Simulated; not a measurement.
# LuPt3: the cost of one run

Computed with an electronic-structure code (DFT LDA, scalar-relativistic, unless a step's input says otherwise).

## 1. The structure to begin with

It takes space group Pm-3m (No. 221, cubic). Conventional cell: a = 4.027 Å, b = 4.027 Å, c = 4.027 Å, α = 90.00°, β = 90.00°, γ = 90.00°. Lu (site symmetry m-3m) has 12 Pt at 2.85 Å in its first shell of neighbours. Pt (site symmetry 4/mmm) has 4 Lu at 2.85 Å and 8 Pt at 2.85 Å in its first shell of neighbours.

Structure file:

```cif
data_structure
_symmetry_space_group_name_H-M 'Pm-3m'
_symmetry_Int_Tables_number 221
_cell_length_a 4.0270
_cell_length_b 4.0270
_cell_length_c 4.0270
_cell_angle_alpha 90.000
_cell_angle_beta 90.000
_cell_angle_gamma 90.000
_cell_volume 65.30
loop_
_atom_site_label
_atom_site_type_symbol
_atom_site_symmetry_multiplicity
_atom_site_Wyckoff_symbol
_atom_site_fract_x
_atom_site_fract_y
_atom_site_fract_z
_atom_site_occupancy
Lu1 Lu 1 a 0.00000 0.00000 0.00000 1
Pt1 Pt 3 c 0.00000 0.50000 0.50000 1
```

The file gives the conventional cell by its symmetry; the runs use the cell typed in the input.

Atoms are numbered in the order of the input: Lu1, Pt2, Pt3, Pt4.

## 2. After the deformation

Space group Pm-3m before, P4/mmm after.

## 3. Full-potential LAPW

Input file input.yaml:

```yaml
crystal:
  lattice:
    - [4.027, 0.0, 0.0]
    - [0.0, 4.027, 0.0]
    - [0.0, 0.0, 4.10754]
  atoms:
    - { symbol: Lu, position: [0.0, 0.0, 0.0] }
    - { symbol: Pt, position: [0.0, 0.5, 0.5] }
    - { symbol: Pt, position: [0.5, 0.0, 0.5] }
    - { symbol: Pt, position: [0.5, 0.5, 0.0] }
kpoints:
  mp_grid: { grid: [8, 8, 8] }
  band_path:
    path:
      - [0.0, 0.0, 0.0]
      - [0.0, 0.5, 0.0]
      - [0.5, 0.5, 0.0]
      - [0.0, 0.0, 0.0]
      - [0.0, 0.0, 0.5]
      - [0.0, 0.5, 0.5]
      - [0.5, 0.5, 0.5]
      - [0.0, 0.0, 0.5]
      - [0.0, 0.5, 0.0]
    npoints: 5
scf:
  occupations: { method: fermi_dirac, width: 0.03 }
hamiltonian:
  xc: lda
  pseudopotentials: { kind: all_electron, lapw: { basis_error: 0.001 } }
output:
  forces: true
  stress: true
  eigenvalues: true
```

Command:

```console
> dft run input.yaml --threads 1 --pin off --max-ram 4096MiB --backend cpu --events-out ev --progress --plain --runs-dir out
```

What time and memory should one allow on 1 thread of Arm Neoverse V2, shared host?

About 4.2 min, with a peak of 1.2 GiB.
